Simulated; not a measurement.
**Coordination and ¹⁷O quadrupole coupling in SrCa2Sc6O12**

Cell: a Materials Project structure (computed, not necessarily an observed phase), taken as it stands.

Space group P-3 (No. 147); a = 9.7090, c = 3.1922 Å, γ = 120.00°.

| site | Wyckoff | site symmetry | x | y | z |
| --- | --- | --- | --- | --- | --- |
| Sr | 1b | -3.. | 0.0000 | 0.0000 | 0.5000 |
| Ca | 2d | 3.. | 0.3333 | 0.6667 | 0.7490 |
| Sc | 6g | 1 | 0.3484 | 0.3502 | 0.7552 |
| O10 | 6g | 1 | 0.5255 | 0.1277 | 0.7501 |
| O16 | 6g | 1 | 0.1911 | 0.8927 | 0.7464 |

One atom of each set is listed.

Level of theory: DFT, r2SCAN, plane waves and PAW, scalar-relativistic, 500 eV cutoff, Γ-centred 3×3×7 k-points, Fermi–Dirac smearing 0.02 eV.

Q(¹⁷O) = -25.58 mb.

Problem. Rank these O sites by |C_Q|, smallest first.
A. O16: 3 Sc at 2.10–2.13 Å; also 1 Sr at 2.66 Å, 1 Ca at 3.12 Å
B. O10: 3 Sc at 2.13–2.22 Å, 2 Ca at 2.38 Å

Solution. B (0.814 MHz, η = 0.98), A (1.03 MHz, η = 0.09).

At O16 V_zz stands upright on the plane through its three neighbours (within 12°). Like point charges on the first shell alone (each adding as 1/d³) would give the same order.

Cost: the run behind this (21 atoms in its input) took 93 s on one thread of Arm Neoverse V2. Command: `dft run input.yaml --threads 1 --pin off --max-ram 2560MiB --backend cpu --events-out ev --progress --plain --runs-dir out`. The host was shared, and the program was a development build.
